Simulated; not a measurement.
# C, C2 sheet, C4 slab and more: relaxing cell and atoms, single point and relaxing the atoms, part 1 of 2

The task, for C, C2 sheet, C4 slab and more: 6 runs in a chain (relaxing cell and atoms, single point and relaxing the atoms).

Method: DFT r2SCAN+rVV10, scalar-relativistic, plane waves, PAW.

**Measured values to compare with.**

The room-temperature lattice constants, quoted from earlier experiment, are a = 2.462 Å and c = 6.707 Å [6]. X-ray diffraction on SP-1 graphite powder gives a layer spacing of 3.36 Å [8], within 0.01 Å of half that c. A static calculation should be compared with a shorter c: cooling to low temperature removes roughly 0.04 Å, and zero-point motion accounts for a further small expansion. The in-plane constant hardly changes on cooling.

The interlayer energy scatters widely, partly because its definition varies. Thermal desorption of polyaromatic hydrocarbons gives a binding energy of 52 ± 5 meV per carbon atom, which the source identifies with the interlayer cohesive energy; it derives a cleavage energy of 61 ± 5 meV/atom from this [7]. Earlier results quoted there are 43 ± 5 meV/atom from heats of wetting and 35 meV/atom from the radial deformation of multi-wall nanotubes [7]. All these routes are indirect.

Force microscopy at 22 °C in ambient air gives average cohesion energies of 0.328 ± 0.028 J/m² for normal separation and 0.361 ± 0.014 J/m² for shear; the source suggests that friction may slightly raise the shear value [4]. Earlier measurements on micrometre-sized square mesas, quoted there, gave 0.35 and 0.37 ± 0.01 J/m², while one on much smaller circular mesas was about a third lower [4]. Energies of 0.33 to 0.37 J/m² correspond to roughly 54 to 61 meV per surface atom. They belong beside a calculated cleavage energy, not the slightly smaller cost of removing one layer.

Inelastic x-ray scattering on a single crystallite of a natural flake, with a total resolution of 3 meV, places the E2g LO mode at 196.0 meV and the B2g out-of-plane optical mode at 107.6 meV, both near Γ [3]. The out-of-phase layer mode ZO′ lies at 13.6 and 23.3 meV at 0.16 and 0.4 of the way from Γ to M [3]. Extrapolation to Γ falls about 3 meV below the 15.7 meV quoted from neutron scattering, which the source regards as agreement [3]. The two finite-wavevector points make the more direct test of a calculated dispersion.

For the electronic structure, valence-band photoemission from HOPG shows features near 3.0 eV (2p-π), 6.0 eV (2p-σ+π), 8.0 eV (2p-σ) and 10.0 eV (2s-σ) [9]. These suit comparison with a cross-section-weighted density of states, not with band energies at a single k-point. The C 1s binding energy is 284.4 ± 0.05 eV [2]. Room-temperature absorption at the carbon K edge of HOPG has π* and σ* resonances around 285 and 292 eV [5]; the core hole pulls spectral weight to lower energy than in the ground-state density of empty states.

Ellipsometry on HOPG at 23 K and 543.5 nm gives n = 2.645 ± 0.030 and k = 0.964 ± 0.037 [1]. The source lists literature values from 2.15 to 2.73 for n and from 0.57 to 1.94 for k, so k in particular is poorly settled. These are effective isotropic constants, so neither should be equated with a calculated in-plane component.

Sources

[1] "Ellipsometry with polarisation analysis at cryogenic temperatures inside a vacuum chamber" (2013, arXiv:1307.5879)
[2] "Highly Boron-Doped Graphite and Diamond Synthesized From Adamantane and Ortho-Carborane under High Pressure" (2021, arXiv:2108.04709)
[3] "The phonon dispersion of graphite by inelastic x-ray scattering" (2007, arXiv:0705.2418)
[4] "Direct measurements of interfacial adhesion in 2D materials and van der Waals heterostructures in ambient air" (2020, doi:10.1038/s41467-020-19411-7)
[5] "Defect-induced magnetism in graphite through neutron irradiation" (2014, arXiv:1410.1308)
[6] "Defect topology and annihilation by cooperative cascading movement of atoms in highly neutron irradiated graphite" (2020, arXiv:2002.05975)
[7] "The interlayer cohesive energy of graphite from thermal desorption of polyaromatic hydrocarbons" (2003, arXiv:cond-mat/0308451)
[8] "Reversible Fluorination of Graphene: towards a Two-Dimensional Wide Bandgap Semiconductor" (2010, arXiv:1005.0113)
[9] "Chemical Modification of Graphene Oxide by Nitrogenation: An X-ray Absorption and Emission Spectroscopy Study" (2017, doi:10.1038/srep42235)

Compared below:

From “The phonon dispersion of graphite by inelastic x-ray scattering”, 2007, arxiv:0705.2418, for a bulk crystal of C: lattice constant a 2.463 Å; lattice constant c 6.711 Å.

How close the calculation comes is told below.

**1. The system as given**

Symmetry: P6_3/mmc, No. 194, hexagonal system. Conventional cell: a = 2.460 Å, b = 2.460 Å, c = 6.700 Å, α = 90.00°, β = 90.00°, γ = 120.00°. C (site symmetry -6m2) is surrounded by 3 C at 1.42 Å.

As a file:

```
CELL_PARAMETERS angstrom
2.46000 0.00000 0.00000
-1.23000 2.13042 0.00000
0.00000 0.00000 6.70000
ATOMIC_POSITIONS crystal
C 0.00000 0.00000 0.00000
C 0.33333 0.66667 0.00000
C 0.00000 0.00000 0.50000
C 0.66667 0.33333 0.50000
```

**2. Relaxing cell and atoms: C, no spin**

Contents of input.yaml:

```yaml
crystal:
  lattice:
    - [2.46, 0.0, 0.0]
    - [-1.23, 2.1304224933, 0.0]
    - [0.0, 0.0, 6.7]
  atoms:
    - { symbol: C, position: [0.0, 0.0, 0.0] }
    - { symbol: C, position: [0.3333333333, 0.6666666667, 0.0] }
    - { symbol: C, position: [0.0, 0.0, -0.5] }
    - { symbol: C, position: [0.6666666667, 0.3333333333, -0.5] }
scf:
  occupations: { method: gaussian, width: 0.05 }
output:
  forces: true
  stress: true
  write_density: true
  write_potential: true
  elf: true
  volumetric_format: npy
hamiltonian:
  xc: r2scan
  dispersion: rvv10
kpoints:
  mp_grid: { grid: [12, 12, 4] }
relax:
  f_tol: 0.003
  max_steps: 60
  cell: { stress_tol: 0.02 }
```

Started as:

```
$ dft run input.yaml --threads 8 --pin off --max-ram 14336MiB --backend cpu --events-out ev --progress --plain --runs-dir out
```

What it wrote (excerpt; [...] marks lines left out):

```text
Warning: RAYON_NUM_THREADS=8 ignored (pool sized by the plan → 8); use --threads N
[...]
Pseudopotentials: kind: paw
Pseudopotential: C, paw, valence charge 4, recommended cutoff 500 eV (meta_gga), C.paw
Functional definition: r2SCAN+rVV10
[...]
Crystal: 4 atoms, lattice volume = 35.114 Å³
Basis set: ecut = 500 eV, 883 PW (Γ), exchange–correlation on 96×96×240 points (64 copies of the dense FFT grid, shifted against one another)
Bands: 12, of which v1, the nominal top of the filled ones, is band 8 counted from 1 (7 counted from 0)
Symmetry: 24 space group operations
Space group: P63/mmc (ITA 194), of the structure as read, at distance tolerance 3.3e-5 Å
k-points: 57 of 576
[...]
rVV10 density: all electrons in the spheres
[...]
SCF iter   1: F=—  HF=-1005.907086 eV  |F-HF|=—  |Δ(HF+E_count)|=         —  Δρ=7.97e-3  dr2=8.32e-3  dr2_τ=8.04e-1  ethr=1.77e-3  ⟨swp⟩=6.2  Hψ=3901  notcnv=0
[...]
relax step   1: F+E_penalty+E_count = -1005.98062077 eV  Δ(F+E_penalty+E_count) = +0.000e0 eV  max|allowed force component| = 3.423e-16 eV/Å  Δτ_max = 0.0000 Å  P = -1.631 GPa  Ω = 35.114 Å³  (7 SCF iters, dr2 threshold 1.00e-7 eV, accepted)
[...]
relax step   3: F+E_penalty+E_count = -1005.98178657 eV  Δ(F+E_penalty+E_count) = -1.284e-4 eV  max|allowed force component| = 9.159e-16 eV/Å  Δτ_max = 0.0000 Å  P = +0.003 GPa  Ω = 34.802 Å³  energy of the carried Pulay correction = +9.800e-5 eV  (3 SCF iters, dr2 threshold 4.00e-7 eV, accepted)
[...]
Free energy (F): -1005.981682 eV
[...]
E sigma→0 (E₀):  -1005.981223 eV
Entropy (-TS):   -0.000918 eV (-0.229 meV/atom)
Fermi energy:    7.083586 eV
[...]
--- Forces (eV/Å), atoms counted from 1 ---
  atom   1  C      0.00000000    -0.00000000     0.00000000
  atom   2  C     -0.00000000     0.00000000    -0.00000000
  atom   3  C     -0.00000000     0.00000000    -0.00000000
  atom   4  C      0.00000000    -0.00000000     0.00000000
[...]
--- Stress (GPa, compression-positive) ---
        0.005901      -0.000000      -0.000000
       -0.000000       0.005901      -0.000000
       -0.000000      -0.000000       0.003298
  P = ⅓ Tr σ = 0.0050 GPa (0.050 kbar)
--- Band table (eV; the first three rows and the last of 57) ---
  k-point 0: bands = ["-13.8993", "-13.5834", "-2.0101", "0.1037", "3.8721", "3.8721", "3.8927", "3.8927", "11.4581", "15.8524", "15.8524", "15.9110"]
[...]
--- Relaxed structure (3 steps of the walk, 3 accepted, 1 SCFs on fresh bases) ---
  F+E_penalty+E_count = -1005.98168221 eV   max|allowed force component| = 8.789e-16 eV/Å   (the final SCF, on the basis selected at the relaxed cell)
  cell:  # Å, volume = 34.8024 Å³
    - [2.455431988534248, -2.3149255370191843e-33, 3.014225959660396e-33]
    - [-1.227715994267124, 2.126466479335599, -2.2171407608671793e-33]
    - [8.373666751368347e-33, -1.3135163531558192e-34, 6.665353032789815]
  atoms:
    - { symbol: C, position: [2.1197155503706124e-33, -1.1209763033132004e-32, 5.801444756297059e-37] }
    - { symbol: C, position: [0.3333333333333333, 0.6666666666666667, -5.801444756296977e-37] }
    - { symbol: C, position: [1.1647102205765316e-33, 1.1932973551398583e-32, -0.49999999999999994] }
    - { symbol: C, position: [0.6666666666666666, 0.3333333333333333, -0.49999999999999994] }
```

Wall time 2.7 s (8 threads of Arm Neoverse V2, shared host); peak memory 0.41 GiB.

Relaxation path:

```
step  E - E(step 1) (eV/cell)  largest force component (eV/Å)  pressure (GPa)  volume (Å³)
   1                   0.0000                          0.0000           -1.63        35.11
   2                  -0.0010                          0.0000           -0.51        34.89
   3                  -0.0012                          0.0000            0.00        34.80
   4                  -0.0011                          0.0000            0.01        34.80
```

Step 1 is the start. Step 4 repeats the geometry before it on a plane-wave basis chosen anew for that cell, so its energy need not be comparable with the rows above.

|  | before | after | change |
| --- | --- | --- | --- |
| a (Å) | 2.460 | 2.455 | -0.2 % |
| b (Å) | 2.460 | 2.455 | -0.2 % |
| c (Å) | 6.700 | 6.665 | -0.5 % |
| volume (Å³/atom) | 8.78 | 8.70 | -0.9 % |
| shortest distance (Å) | 1.420 | 1.418 | -0.2 % |
| space group (0.01 Å) | P6_3/mmc | P6_3/mmc | same |

Forces and stress were held to the start's 24 operations: a distortion of lower symmetry was not tested.

Density in a lattice plane of the grid's cell (edges 2.46 and 6.67 Å, at 0.000 of the third edge), which holds C.

Values in e/Å³, 12 rows by 6 columns:
```
0.99 0.85 0.55 0.44 0.55 0.85
0.17 0.15 0.11 0.10 0.11 0.15
0.04 0.04 0.03 0.03 0.03 0.04
0.17 0.15 0.11 0.10 0.11 0.15
0.99 0.85 0.55 0.44 0.55 0.85
1.73 1.86 1.17 0.87 1.17 1.86
0.99 0.85 0.55 0.44 0.55 0.85
0.17 0.15 0.11 0.10 0.11 0.15
0.04 0.04 0.03 0.03 0.03 0.04
0.17 0.15 0.11 0.10 0.11 0.15
0.99 0.85 0.55 0.44 0.55 0.85
1.73 1.86 1.17 0.87 1.17 1.86
```
Columns run along the first of these edges and rows up along the second, over one cell in 6 and 12 even steps from the bottom left corner. Atoms in the plane (fractional): C at (0.00, 0.00), C at (0.00, 0.50).

ELF in the same plane.

Ten even steps from '0' (0.01) to '9' (0.81):
```
26986896
78865688
66543456
21100011
00000000
21100011
66543456
78865688
26986896
04996994
26986896
78865688
66543456
21100011
00000000
21100011
66543456
78865688
26986896
04996994
```
Columns run along the first of these edges and rows up along the second, over one cell in 8 and 20 even steps from the bottom left corner. Atoms in the plane (fractional): C at (0.00, 0.00), C at (0.00, 0.50).

Both are smooth fields of the valence electrons: close to the nuclei they are not physical.

Outside the cores ELF peaks at 0.94 on the C–C line, 0.7 Å from C.

**3. Single point: C2 sheet**

Contents of input.yaml:

```yaml
crystal:
  lattice:
    - [2.46, 0.0, 0.0]
    - [-1.23, 2.1304224933, 0.0]
    - [0.0, 0.0, 18.0]
  atoms:
    - { symbol: C, position: [0.0, 0.0, 0.5] }
    - { symbol: C, position: [0.3333333333, 0.6666666667, 0.5] }
scf:
  occupations: { method: gaussian, width: 0.05 }
output:
  forces: true
hamiltonian:
  xc: r2scan
  dispersion: rvv10
kpoints:
  mp_grid: { grid: [12, 12, 1] }
```

Started as:

```
$ dft run input.yaml --threads 8 --pin off --max-ram 14336MiB --backend cpu --events-out ev --progress --plain --runs-dir out
```

What it wrote (excerpt; [...] marks lines left out):

```text
Warning: RAYON_NUM_THREADS=8 ignored (pool sized by the plan → 8); use --threads N
[...]
Pseudopotentials: kind: paw
Pseudopotential: C, paw, valence charge 4, recommended cutoff 500 eV (meta_gga), C.paw
Functional definition: r2SCAN+rVV10
[...]
Crystal: 2 atoms, lattice volume = 94.335 Å³
Basis set: ecut = 500 eV, 2447 PW (Γ), exchange–correlation on 96×96×600 points (64 copies of the dense FFT grid, shifted against one another)
Bands: 8, of which v1, the nominal top of the filled ones, is band 4 counted from 1 (3 counted from 0)
Symmetry: 24 space group operations
Space group: P6/mmm (ITA 191), of the structure as read, at distance tolerance 4.6e-5 Å
k-points: 19 of 144
[...]
rVV10 density: all electrons in the spheres
[...]
SCF iter   1: F=—  HF=-502.828257 eV  |F-HF|=—  |Δ(HF+E_count)|=         —  Δρ=3.68e-3  dr2=3.74e-3  dr2_τ=4.07e-1  ethr=1.77e-3  ⟨swp⟩=5.9  Hψ=1182  notcnv=0
[...]
SCF iter   6: F=-502.869434 eV  HF=-502.869434 eV  |F-HF|=1.42e-9  |Δ(HF+E_count)|=   7.13e-8  Δρ=4.94e-7  dr2=3.61e-10  dr2_τ=7.30e-12  ethr=4.86e-10  ⟨swp⟩=2.9  Hψ=581  notcnv=0
[...]
SCF converged after 6 iterations
Free energy (F): -502.869434 eV
[...]
E sigma→0 (E₀):  -502.869043 eV
Entropy (-TS):   -0.000784 eV (-0.392 meV/atom)
Fermi energy:    -2.160526 eV
[...]
--- Forces (eV/Å), atoms counted from 1 ---
  atom   1  C      0.00000000    -0.00000000    -0.00000000
  atom   2  C      0.00000000     0.00000000     0.00000000
[...]
```

It took 1 s on 8 threads of Arm Neoverse V2, shared host; peak memory 0.61 GiB.

**4. Relaxing the atoms: C4 slab**

Contents of input.yaml:

```yaml
crystal:
  lattice:
    - [2.46, 0.0, 0.0]
    - [-1.23, 2.1304224933, 0.0]
    - [0.0, 0.0, 21.35]
  atoms:
    - { symbol: C, position: [0.0, 0.0, 0.5784543326] }
    - { symbol: C, position: [0.3333333333, 0.6666666667, 0.5784543326] }
    - { symbol: C, position: [0.0, 0.0, 0.4215456674] }
    - { symbol: C, position: [0.6666666667, 0.3333333333, 0.4215456674] }
scf:
  occupations: { method: gaussian, width: 0.05 }
output:
  forces: true
hamiltonian:
  xc: r2scan
  dispersion: rvv10
kpoints:
  mp_grid: { grid: [12, 12, 1] }
relax:
  f_tol: 0.003
  max_steps: 40
```

Started as:

```
$ dft run input.yaml --threads 8 --pin off --max-ram 14336MiB --backend cpu --events-out ev --progress --plain --runs-dir out
```

What it wrote (excerpt; [...] marks lines left out):

```text
Warning: RAYON_NUM_THREADS=8 ignored (pool sized by the plan → 8); use --threads N
[...]
Pseudopotentials: kind: paw
Pseudopotential: C, paw, valence charge 4, recommended cutoff 500 eV (meta_gga), C.paw
Functional definition: r2SCAN+rVV10
[...]
Crystal: 4 atoms, lattice volume = 111.892 Å³
Basis set: ecut = 500 eV, 2879 PW (Γ), exchange–correlation on 96×96×720 points (64 copies of the dense FFT grid, shifted against one another)
Bands: 12, of which v1, the nominal top of the filled ones, is band 8 counted from 1 (7 counted from 0)
Symmetry: 12 space group operations
Space group: P-3m1 (ITA 164), of the structure as read, at distance tolerance 4.8e-5 Å
k-points: 19 of 144
[...]
rVV10 density: all electrons in the spheres
[...]
SCF iter   1: F=—  HF=-1005.769159 eV  |F-HF|=—  |Δ(HF+E_count)|=         —  Δρ=4.52e-3  dr2=9.56e-3  dr2_τ=8.10e-1  ethr=1.77e-3  ⟨swp⟩=6.9  Hψ=1622  notcnv=0
[...]
Free energy (F): -1005.848235 eV
[...]
E sigma→0 (E₀):  -1005.847843 eV
Entropy (-TS):   -0.000784 eV (-0.196 meV/atom)
Fermi energy:    -0.758966 eV
[...]
--- Forces (eV/Å), atoms counted from 1 ---
  atom   1  C     -0.00000000    -0.00000000     0.00215178
  atom   2  C     -0.00000000     0.00000000    -0.00215868
  atom   3  C     -0.00000000     0.00000000    -0.00215178
  atom   4  C     -0.00000000    -0.00000000     0.00215868
[...]
--- Relaxed structure (5 steps of the walk, 3 accepted, 0 SCFs on fresh bases) ---
  F+E_penalty+E_count = -1005.84823467 eV   max|allowed force component| = 2.162e-3 eV/Å
  atoms:
    - { symbol: C, position: [1.0003370272171836e-19, -3.6160525913329036e-33, 0.5786100598453257] }
    - { symbol: C, position: [0.3333333333333333, 0.6666666666666667, 0.5786412860009751] }
    - { symbol: C, position: [-1.0003370272171812e-19, 4.0981929368439585e-33, 0.4213899401546744] }
    - { symbol: C, position: [0.6666666666666667, 0.3333333333333333, 0.42135871399902497] }
```

Wall time 7.5 s (8 threads of Arm Neoverse V2, shared host); peak memory 0.75 GiB.

Step by step:

| step | energy from step 1 (eV/cell) | largest force component (eV/Å) |
| --- | --- | --- |
| 1 | 0.0000 | 0.0110 |
| 2 | 0.0001 | 0.0073 |
| 3 | 0.0000 | 0.0110 |
| 4 | 0.0001 | 0.0074 |
| 5 | 0.0000 | 0.0022 |

Step 1 is the start. Steps 2, 4 were tried and not accepted.

**5. Relaxing the atoms**

Contents of input.yaml:

```yaml
crystal:
  lattice:
    - [2.46, 0.0, 0.0]
    - [-1.23, 2.1304224933, 0.0]
    - [0.0, 0.0, 24.7]
  atoms:
    - { symbol: C, position: [0.0, 0.0, 0.6356275304] }
    - { symbol: C, position: [0.3333333333, 0.6666666667, 0.6356275304] }
    - { symbol: C, position: [0.0, 0.0, 0.5] }
    - { symbol: C, position: [0.6666666667, 0.3333333333, 0.5] }
    - { symbol: C, position: [0.0, 0.0, 0.3643724696] }
    - { symbol: C, position: [0.3333333333, 0.6666666667, 0.3643724696] }
scf:
  occupations: { method: gaussian, width: 0.05 }
output:
  forces: true
hamiltonian:
  xc: r2scan
  dispersion: rvv10
kpoints:
  mp_grid: { grid: [12, 12, 1] }
relax:
  f_tol: 0.003
  max_steps: 40
```

Started as:

```
$ dft run input.yaml --threads 8 --pin off --max-ram 14336MiB --backend cpu --events-out ev --progress --plain --runs-dir out
```

What it wrote (excerpt; [...] marks lines left out):

```text
[...]
SCF converged after 4 iterations
an eigenvalue changed by more than its tolerance at an iteration that met the thresholds in force, so the SCF went on 2 times, its first undamped step at iteration 3: the last check found none over its tolerance
Free energy (F): -1508.833082 eV
[...]
E sigma→0 (E₀):  -1508.832315 eV
Entropy (-TS):   -0.001533 eV (-0.256 meV/atom)
Fermi energy:    0.291369 eV
[...]
--- Forces (eV/Å), atoms counted from 1 ---
  atom   1  C      0.00000000     0.00000000     0.00055175
  atom   2  C      0.00000000    -0.00000000    -0.00053884
  atom   3  C      0.00000000    -0.00000000     0.00000000
  atom   4  C      0.00000000     0.00000000     0.00000000
  atom   5  C      0.00000000     0.00000000    -0.00055175
  atom   6  C      0.00000000    -0.00000000     0.00053884
[...]
--- Relaxed structure (3 steps of the walk, 3 accepted, 0 SCFs on fresh bases) ---
  F+E_penalty+E_count = -1508.83308165 eV   max|allowed force component| = 5.491e-4 eV/Å
  atoms:
    - { symbol: C, position: [-1.2335811384544449e-17, -1.8503717079240055e-17, 0.6358376579745476] }
    - { symbol: C, position: [0.33333333333333326, 0.6666666666666665, 0.6358535431364165] }
    - { symbol: C, position: [-1.2335811384544449e-17, -1.8503717079240055e-17, 0.4999999999999999] }
    - { symbol: C, position: [0.6666666666666667, 0.33333333333333326, 0.4999999999999999] }
    - { symbol: C, position: [-1.2335811384544447e-17, -1.8503717079240055e-17, 0.3641623420254522] }
    - { symbol: C, position: [0.33333333333333326, 0.6666666666666665, 0.36414645686358327] }
```

Run time: 7.8 s. Hardware: 8 threads of Arm Neoverse V2, shared host; peak memory 0.8 GiB.

The relaxation lowered the energy by 0.000 eV over 3 steps; the largest move was 0.01 Å.

(Continued in part 2 of 2.)
